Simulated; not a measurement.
Crystal: TiSe.

```xyz
4
Lattice="4.1784 0.0000 0.0000 0.0000 4.1784 0.0000 0.0000 0.0000 5.9844" Properties=species:S:1:pos:R:3 pbc="T T T"
Se    0.0000    2.0892    4.5515
Se    2.0892    0.0000    1.4329
Ti    0.0000    0.0000    0.0000
Ti    2.0892    2.0892    0.0000
```

The cell comes from a database or a generator and needn't be the stable form of this composition.

```yaml
Program: an electronic-structure code
Task: relaxation of cell and atoms
Functional: PBEsol
Dispersion: D4
Potentials_or_basis: built-in PAW
Cutoff: "420 eV (not typed: the program's choice for these potentials)"
k_mesh: 7 × 7 × 5
Occupations: fermi-dirac, width 0.05 eV
Spin: no spin polarisation
```

At the start: volume 26.12 Å³/atom.

Q: How do energy, volume and symmetry change on relaxing?

A: It ends after 8 steps and the volume is 21.25 Å³/atom (-18.7 %); space group P4/nmm (No. 129, to 0.05 Å).

Step by step:
```csv
step,energy change (eV),largest force (eV/Å),volume (Å³)
1,0.0000,0.3396,104.48
2,-0.1053,0.1491,93.01
3,-0.1475,0.1147,88.48
4,-0.1785,0.0346,85.92
5,-0.1808,0.0206,84.97
6,-0.1808,0.0104,85.10
7,-0.1808,0.0004,84.99
8,-0.1793,0.0005,84.99
```

Final structure:
```
Se Ti
1.0
     4.11579    0.00000    0.00000
     0.00000    4.11579    0.00000
     0.00000    0.00000    5.01731
Se Ti
2 2
Direct
  0.00000 0.50000 0.71729
  0.50000 0.00000 0.28271
  0.00000 0.00000 0.00000
  0.50000 0.50000 0.00000
```

Caveat: the volume moved by over 15 %; the plane-wave basis is chosen anew once the cell has moved, so the energies of steps on either side of that aren't comparable; the PAW data sets come from PBE, with cores solved anew for the run's functional, which leaves a small shift of forces and pressure.

Time and hardware: the PBEsol+D4 cell relaxation behind this (4 atoms in its input) needed 38 s on 2 threads of AMD EPYC 7R43 (Zen 3), with a peak memory of 0.49 GiB. Command: `dft run input.yaml --threads 2 --pin off --max-ram 5632MiB --backend cpu --events-out ev --progress --plain --runs-dir out`. The host was shared with other jobs. The program was a development build.
